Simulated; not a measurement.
Input and command of a plane-wave DFT calculation:

```yaml
crystal:
  lattice:
    - [3.8876224214, 0.0, 0.0]
    - [-1.9438112107, 3.3667797772, 0.0210423736]
    - [0.0, 0.0398802652, 6.3808424297]
  atoms:
    - { symbol: Al, position: [0.3333333333, 0.6666666667, 4.68389e-05] }
    - { symbol: Al, position: [0.6666666667, 0.3333333333, 0.5000468389] }
    - { symbol: P, position: [0.3333333333, 0.6666666667, 0.3749531611] }
    - { symbol: P, position: [0.6666666667, 0.3333333333, 0.8749531611] }
basis:
  ecutwfc: 420
kpoints:
  mp_grid: { grid: [12, 12, 4] }
hamiltonian:
  xc: pbe
scf:
  occupations: { method: gaussian, width: 0.05 }
output:
  forces: true
  stress: true
  eigenvalues: true
```

```bash
dft run input.yaml --threads 1 --pin off --max-ram 2560MiB --backend cpu --events-out ev --progress --plain --runs-dir out
```

Processor: Intel(R) Xeon(R) Platinum 8488C (Sapphire Rapids), 1 thread, on a host shared with other jobs.

Question: How long does it run, and how much memory does it take?

Answer: About 11 s on 1 thread of Intel(R) Xeon(R) Platinum 8488C (Sapphire Rapids), with other jobs on the host, peak memory 0.53 GiB. It solves 12 bands at 164 k points (the mesh reduced by the symmetry that the task leaves, which can be less than the crystal's) with about 1659 plane waves, in 6 SCF iterations.
